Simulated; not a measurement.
BaO (P6_3/mmc) from a database of computed structures, relaxed with r2SCAN. Space group P6_3/mmc (No. 194), hexagonal; a = 3.787 Å, c = 6.617 Å in the conventional setting, 20.54 Å³ an atom. Ba is surrounded by 6 O at 2.74 Å; O is surrounded by 6 Ba at 2.74 Å.

The axes x, y and z are those of this cell:
```yaml
crystal:
  lattice:
    - [3.78676, 0.00000, 0.00000]
    - [-1.89338, 3.27943, 0.00000]
    - [0.00000, 0.00000, 6.61673]
  atoms:
    - { symbol: Ba, position: [0.33333, 0.66667, 0.25000] }
    - { symbol: Ba, position: [0.66667, 0.33333, 0.75000] }
    - { symbol: O, position: [0.00000, 0.00000, 0.50000] }
    - { symbol: O, position: [0.00000, 0.00000, 0.00000] }
```

Unstrained: PBE gives an indirect gap of 2.530 eV, from Γ to M; the least direct gap is 2.559 eV at M. The r2SCAN gap is indirect, 2.897 eV (Γ to M), below the direct gap of 2.925 eV at M. The HSE06 gap is indirect, 3.806 eV (Γ to M), below the direct gap of 3.844 eV at M. Meshes: PBE 12×12×4, r2SCAN 12×12×4, HSE06 6×6×4. Strains are changes of length per length, and xy shears are angles. After each strain the atoms were relaxed again with r2SCAN within the symmetry that the strain leaves, so tilts or polar shifts that break it weren't tested; points keep the names that they have in the unstrained zone. The values are computed, spin-unpolarised, and not measurements.

Task: Estimate what xy shear, engineering strain (angle) +3.65 % does to the gap.

Result: PBE: the gap goes from 2.530 to 2.519 eV (-0.011 eV). r2SCAN: the gap goes from 2.897 to 2.891 eV (-0.006 eV). HSE06: the gap goes from 3.806 to 3.796 eV (-0.010 eV). The r2SCAN energy rises by 2.1 meV an atom.

Task: Estimate what uniaxial -4.71 % along x, other directions held does to the gap.

Result: PBE: the gap goes from 2.530 to 2.467 eV (-0.063 eV); it turns from indirect (Γ → M) to direct (M); least and direct gap lie within 0.04 eV, so its kind isn't settled. r2SCAN: the gap goes from 2.897 to 2.853 eV (-0.044 eV); it turns from indirect (Γ → M) to direct (M); least and direct gap lie within 0.04 eV, so its kind isn't settled. The r2SCAN energy rises by 17.8 meV an atom.

Spin-orbit coupling is left out.

The meshes of the hybrids are coarse, so their gaps aren't converged to the digits shown.

Wall times with 4 atoms in the input: PBE single point (3 runs), 1.6 to 11 s each; r2SCAN single point (3 runs), 3.1 to 27 s each; HSE06 single point (2 runs), 64 s to 2.8 min each. They ran on 4 threads of Arm Neoverse N1 or Intel Xeon Platinum 8488C (Sapphire Rapids). Launch command of the longest: `dft run input.yaml --threads 4 --pin off --max-ram 3686MiB --backend cpu --events-out ev --progress --plain --runs-dir out`. Each time covers all that its run computed. The hosts were shared, and the program was a development build.
